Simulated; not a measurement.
Computed with an electronic-structure code, DFT PBE, scalar-relativistic, plane waves, PAW.

Cutoff 420 eV; k points 9×9×4 on the computed 4-atom cell (Γ-centred); Gaussian smearing, width 0.02 eV; no spin polarisation.

```
Zn O
1.0
     3.24999    0.06576   -0.02907
    -1.56805    2.84744    0.02905
    -0.06303    0.03637    7.21864
Zn O
2 2
Direct
  0.98300 0.94030 0.72602
  0.94030 0.98300 0.27398
  0.38983 0.68687 0.22248
  0.68687 0.38983 0.77752
```

Task: Is this geometry at equilibrium? Which atom feels the largest force?

Result: It isn't. Atom 4 (O) feels (-0.41, -6.65, -0.10) eV/Å, 6.666 eV/Å in size, and symmetry-related atoms feel the same size.

Task: Give all forces and the stress.

Result:
| atom | Fx | Fy | Fz |
| --- | --- | --- | --- |
| Zn1 | 0.425 | 6.642 | 0.006 |
| Zn2 | 5.540 | 3.690 | -0.006 |
| O3 | -5.559 | -3.679 | 0.099 |
| O4 | -0.406 | -6.653 | -0.099 |
Stress (GPa, compression positive):
```
 5.32 10.21  4.45
10.21 17.11 -2.57
 4.45 -2.57 -0.37
```

 The cell holds layers, and where no dispersion correction was added their binding is poorly described.

This form isn't the usual stable structure of the compound.

Cost: the PBE single point behind this (4 atoms in its input) took 42 s (wall time) on one thread (processor not recorded). Command: `dft run input.yaml --threads 1 --pin off --max-ram 1331MiB --backend cpu --events-out ev --progress --plain --runs-dir out`. The program was a development build.
